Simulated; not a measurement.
**TaRu: frozen-core PAW against all-electron methods**

```xyz
2
Lattice="3.1870 -0.0159 -0.0159 -0.0159 3.1870 -0.0159 -0.0159 -0.0159 3.1870" Properties=species:S:1:pos:R:3 pbc="T T T"
Ta    1.5776    1.5776    1.5776
Ru    0.0000    0.0000    0.0000
```

Atoms are numbered in the order listed.

Conventional cell: a = 4.530 Å, b = 4.530 Å, c = 5.465 Å, α = 90.00°, β = 90.00°, γ = 120.00°. Ta (atom 1) is surrounded by 8 Ru at 2.73 to 2.77 Å. Ru (atom 2) is surrounded by 8 Ta at 2.73 to 2.77 Å.

The geometry is COD entry 1537690, unchecked; take it as a test cell. The listed cell was then made from it by scaling, straining or moving an atom.

Spin polarisation is left out, and whether a magnetic state lies lower isn't shown here.

Spin–orbit coupling is left out, though it moves levels of the heavy atoms by tenths of an eV or more.

All numbers are computed: DFT, PBE, PAW with the program's default frozen-core files, scalar-relativistic; DFT, PBE, all-electron PAW with datasets made for the crystal, scalar-relativistic; DFT, PBE, all-electron LAPW, scalar-relativistic.

For PAW: a Γ-centred 13×13×13 k mesh, Fermi–Dirac smearing of 0.05 eV, cutoff 420 eV, no spin polarisation. The crystal-made all-electron datasets (AE datasets) take a cutoff of 260 eV at this cell. LAPW targets a basis error of 1 meV/atom. The runs share mesh, smearing and spin set-up. Plane-wave (PAW) pressures include the program's estimate of the Pulay term.

Stress and pressure are positive in compression.

The change that made this cell: equal xy, yz and zx engineering shear strains of -1 %.

Spin–orbit coupling is left out, which moves gradients at and beside heavy atoms by some per cent and at worst by a factor of two.

In a metal, gradients converge slowly with the k mesh: the values move by tens of per cent from one mesh to another, at times in sign, so only the comparison on one mesh counts.

```json
{"quantity": "pressure (GPa)", "PAW": "-3.04", "AE datasets": "-2.93", "LAPW": "-2.93"}
{"quantity": "stress yz (GPa)", "PAW": "0.83", "AE datasets": "0.83", "LAPW": "0.83"}
{"quantity": "stress xz (GPa)", "PAW": "0.83", "AE datasets": "0.83", "LAPW": "0.83"}
{"quantity": "stress xy (GPa)", "PAW": "0.83", "AE datasets": "0.83", "LAPW": "0.83"}
{"quantity": "field gradient Vzz at Ru2 (10²¹ V/m²)", "PAW": "0.63", "AE datasets": "0.62", "LAPW": "–"}
```

PAW's pressure differs from the LAPW value by -0.11 GPa.

Cost: 3 timed runs behind this (inputs of 2 atoms) took 7.4 to 98 s of wall time each, on one thread (processor not recorded). The program was a development build.
